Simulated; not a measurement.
## Cs2LiYCl6: input and output

input.yaml

```yaml
crystal:
  lattice:
    - [0.0, 5.305357, 5.305357]
    - [5.305357, 0.0, 5.305357]
    - [5.305357, 5.305357, 0.0]
  atoms:
    - { symbol: "Y", position: [0.0, 0.0, 0.0] }
    - { symbol: Cl, position: [0.74954, 0.25046, 0.25046] }
    - { symbol: Cl, position: [0.25046, 0.74954, 0.25046] }
    - { symbol: Cl, position: [0.25046, 0.74954, 0.74954] }
    - { symbol: Cl, position: [0.74954, 0.25046, 0.74954] }
    - { symbol: Cl, position: [0.25046, 0.25046, 0.74954] }
    - { symbol: Cl, position: [0.74954, 0.74954, 0.25046] }
    - { symbol: Li, position: [0.5, 0.5, 0.5] }
    - { symbol: Cs, position: [0.25, 0.25, 0.25] }
    - { symbol: Cs, position: [0.75, 0.75, 0.75] }
  symmetry: { tolerance: 0.0003 }
kpoints:
  mp_grid: { grid: [6, 6, 6], shift: [0, 0, 0] }
  band_path:
    path:
      - [0.0, 0.0, 0.0]
      - [0.5, 0.0, 0.5]
      - [0.625, 0.25, 0.625]
      - [0.375, 0.375, 0.75]
      - [0.0, 0.0, 0.0]
      - [0.5, 0.5, 0.5]
      - [0.5, 0.25, 0.75]
      - [0.5, 0.0, 0.5]
    npoints: 8
magnetization:
  spin_polarized: false
scf:
  occupations: { method: fermi_dirac }
  lower_state_search: "off"
  max_iter: 200
hamiltonian:
  pseudopotentials: { kind: paw }
  xc: pbesol
total_charge: 1
basis:
  ecutwfc: 420
  fft_grid_basis: typed
output:
  forces: true
  stress: true
  eigenvalues: true
  bader: true
  populations: true
  elf: true
  write_potential: true
  volumetric_format: npy
  dos:
    e_range: [-12, 8]
    de: 0.05
    projected: { site_lists: { Cl: [Cl], Cs: [Cs], Li: [Li], "Y": ["Y"] } }
checkpoint:
  read: saved_state
```

The saved state is an earlier solution for the same cell, perhaps on another mesh. 

Output (shortened):

```
Pseudopotentials: kind: paw
Pseudopotential: Y, paw, valence charge 11, recommended cutoff 420 eV (normal), Y.paw
Pseudopotential: Cl, paw, valence charge 7, recommended cutoff 420 eV (normal), Cl.paw
Pseudopotential: Li, paw, valence charge 3, recommended cutoff 420 eV (normal), Li.paw
Pseudopotential: Cs, paw, valence charge 9, recommended cutoff 420 eV (normal), Cs.paw
Functional definition: PBEsol
  exchange = pbesol_x
  correlation = pbesol_c
Crystal: 10 atoms, lattice volume = 298.658 Å³
Basis set: ecut = 420 eV, 5817 PW (Γ), exchange–correlation on 108×108×108 points (8 copies of the dense FFT grid, shifted against one another)
Bands: 47, of which v1, the nominal top of the filled ones, is band 37 counted from 1 (36 counted from 0)
Symmetry: 48 space group operations
Space group: Fm-3m (ITA 225), of the structure as read, at distance tolerance 2.0e-3 Å
k-points: 16 of 216
Initial density: read from a saved state, or passed on in memory by an earlier SCF of this step, an earlier step, the calling program or the single point that the run made first
Functional: x = pbesol(κ = 0.804, μ = 0.1235), c = pbesol(β = 0.046)
SCF iter   1: F=—  Δρ=2.31e-4  dr2=2.44e-4
SCF iter   2: F=—  Δρ=1.53e-4  dr2=2.28e-4
SCF iter   3: F=—  Δρ=3.55e-5  dr2=8.95e-6
SCF iter   4: F=—  Δρ=7.36e-6  dr2=2.44e-7
SCF iter   5: F=-21558.0027 eV  Δρ=1.88e-6  dr2=9.95e-9
Free energy (F): -21558.0027 eV
Harris-Foulkes:  -21558.0027 eV  (|F-HF|=5.83e-9)
Internal energy: -21557.7351 eV  (E = F + TS)
E sigma→0 (E₀):  -21557.8689 eV
Entropy (-TS):   -0.2676 eV (-26.760 meV/atom)
Fermi energy:    1.8211 eV
--- Per-component energies (eV) ---
  E_band       = -479.4130
  E_kinetic    = 1560.9416
  E_local      = -2946.2536  (includes V_loc(G=0)·N_el)
  E_nonlocal   = 252.4321
  E_hartree    = 962.9793
  E_xc         = -1154.0482
  E_vxc        = -1179.9238  (∫ρ·V_xc dr)
  E_paw        = -16609.8018  (= ΣΔE_a)
  E_vpaw       = -92.5666  (= ΣTr[D̂ρ^β])
  E_aug_tail   = 0.0006  (compensation charges beyond the density's cutoff)
  E_ewald      = -3624.8927
  E_core_change = 0.9077  (= ΣΔE_core)
  E_smearing   = -0.2676  (= −TS)
  E_deformation_potential = 10.9102  (in the stress; not in F)
--- Stress (GPa, compression-positive) ---
       -0.2809       0.0000       0.0000
        0.0000      -0.2809       0.0000
        0.0000       0.0000      -0.2809
  P = ⅓ Tr σ = -0.2809 GPa (-2.809 kbar)
--- Bader charges: 10 sites ---
  site symbol  charge [e]  shift [e]
     0      Y      2.1164     0.0001
     1     Cl     -0.6357     0.0000
     2     Cl     -0.6357     0.0000
     3     Cl     -0.6357     0.0000
     4     Cl     -0.6357     0.0000
     5     Cl     -0.6357     0.0000
     6     Cl     -0.6357     0.0000
     7     Li      0.9191     0.0004
     8     Cs      0.8893     0.0000
     9     Cs      0.8893     0.0000
```

Origin: a database entry at a rescaled volume. Caveats: many states at the Fermi level without spin polarisation, so a magnetic state may lie lower; charged cell with a uniform background.

The run behind this (10 atoms in its input) took 76 s on one thread (processor not recorded). The program was a development build.
